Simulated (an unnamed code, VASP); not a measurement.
BeSe in VASP and in the unnamed code

```
Be Se
1.0
     0.00000    2.45573    2.70130
     2.45573    0.00000    2.70130
     2.45573    2.45573    0.00000
Be Se
1 1
Direct
  0.00000 0.00000 0.00000
  0.75000 0.75000 0.75000
```

Alike in both runs: task single point; functional PBE; k mesh 8 × 8 × 8; occupations gaussian, width 0.05 eV; no spin polarisation.

```csv
,VASP,unnamed code
version,VASP 6.6.1,unnamed code
potentials or method,"VASP PAW PBE potentials, release 64 (Be, Se)","scalar-relativistic, plane waves, PAW"
plane-wave cutoff (eV),520,420
valence electrons in the cell,8,18
```

The unnamed code gave:

| Quantity | Value |
| --- | --- |
| gap on the k mesh at the Fermi level (eV) | 2.11 |
| least direct gap on the mesh (eV) | 4.41 |
| pressure (GPa) | 5.3 |
| largest component of the traceless stress (GPa) | 6.15 |

Problem. Which values does VASP return?

Solution. gap on the k mesh at the Fermi level (eV): 2.10; least direct gap on the mesh (eV): 4.41; pressure (GPa): 5.5; largest component of the traceless stress (GPa): 6.13.

The functional is the same, so the differences come from potentials, cutoffs and numerics. The two sets of potentials don't hold the same shells in valence.

A k mesh can miss the band edges. Expect the measured gap to be larger: semilocal functionals such as PBE lack the derivative discontinuity.

Run times:

- unnamed code: 2.2 s of wall time on 1 thread (processor not recorded), started by `dft run input.yaml --threads 1 --pin off --max-ram 1228MiB --backend cpu --events-out ev --progress --plain --runs-dir out`.

Each run was timed once on a host shared with other jobs, which can slow it. A time includes anything else that the run computed. The unnamed code was a development build. These times show the scale of the cost.
